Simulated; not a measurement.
# HfTe2: relaxation of cell and atoms with revPBE

Crystal: HfTe2.

```
Hf Te
1.0
     3.99240    0.00000    0.00000
    -1.99620    3.45752    0.00000
     0.00000    0.00000    7.03236
Hf Te
1 2
Direct
  0.00000 0.00000 0.00000
  0.66667 0.33333 0.75270
  0.33333 0.66667 0.24730
```

The cell is a database's computed one.

```yaml
Program: an electronic-structure code
Task: relaxation of cell and atoms
Functional: revPBE
Potentials_or_basis: built-in PAW polarizable
Cutoff: "420 eV (not typed: the program's choice for these potentials)"
k_mesh: 8 × 8 × 4
Occupations: fermi-dirac, width 0.1 eV
Spin: no spin polarisation
```

* Relaxed volume: 45.10 Å³/atom
* Relaxed cell: a = 4.016 Å, b = 4.016 Å, c = 9.686 Å, α = 90.00°, β = 90.00°, γ = 120.00°
* Space group after relaxing (to 0.05 Å): P-3m1 (No. 164)
* Energy gained by relaxing: 27.9 meV/atom
* Ionic steps: 20
* Pressure after relaxing: 0.0 GPa

The path:
| step | energy change (eV) | largest force (eV/Å) | volume (Å³) |
| --- | --- | --- | --- |
| 1 | 0.0000 | 0.2935 | 97.07 |
| 2 | -0.0049 | 0.4637 | 101.77 |
| 3 | -0.0365 | 0.0432 | 104.26 |
| 4 | -0.0472 | 0.0799 | 106.48 |
| 5 | -0.0564 | 0.0319 | 109.76 |
| 6 | -0.0597 | 0.0417 | 113.95 |
| 7 | -0.0606 | 0.0008 | 112.70 |
| 8 | -0.0678 | 0.0016 | 112.70 |
| 9 | -0.0726 | 0.0044 | 115.86 |
| 10 | -0.0772 | 0.0372 | 120.54 |
| 11 | -0.0785 | 0.0095 | 122.87 |
| 12 | -0.0781 | 0.0497 | 126.86 |
| 13 | -0.0788 | 0.0012 | 125.41 |
| 14 | -0.0816 | 0.0014 | 125.41 |
| 15 | -0.0820 | 0.0008 | 127.01 |
| 16 | -0.0824 | 0.0271 | 131.74 |
| 17 | -0.0824 | 0.0173 | 134.05 |
| 18 | -0.0823 | 0.0046 | 134.89 |
| 19 | -0.0823 | 0.0016 | 135.29 |
| 20 | -0.0837 | 0.0013 | 135.29 |

Final structure:
```cif
data_structure
_symmetry_space_group_name_H-M 'P 1'
_symmetry_Int_Tables_number 1
_cell_length_a 4.0159
_cell_length_b 4.0159
_cell_length_c 9.6862
_cell_angle_alpha 90.000
_cell_angle_beta 90.000
_cell_angle_gamma 120.000
_cell_volume 135.29
loop_
_atom_site_label
_atom_site_type_symbol
_atom_site_fract_x
_atom_site_fract_y
_atom_site_fract_z
_atom_site_occupancy
Hf1 Hf 0.00000 0.00000 0.00000 1
Te1 Te 0.66667 0.33333 0.81717 1
Te2 Te 0.33333 0.66667 0.18283 1
```

Run time: 68 s on 2 threads of Arm Neoverse V2, on a shared host, peak memory 0.56 GiB.

Caveat: the volume moved by over 15 %; the plane-wave basis is chosen anew once the cell has moved, so the energies of steps on either side of that aren't comparable; this functional lacks dispersion, which binds the layers, so the pressure and a relaxed spacing across them are unreliable, and here the layers came unbound; the PAW data sets come from PBE, with cores solved anew for the run's functional, which leaves a small shift of forces and pressure. The run has no spin-orbit coupling, so splittings on Hf, Te are missing.
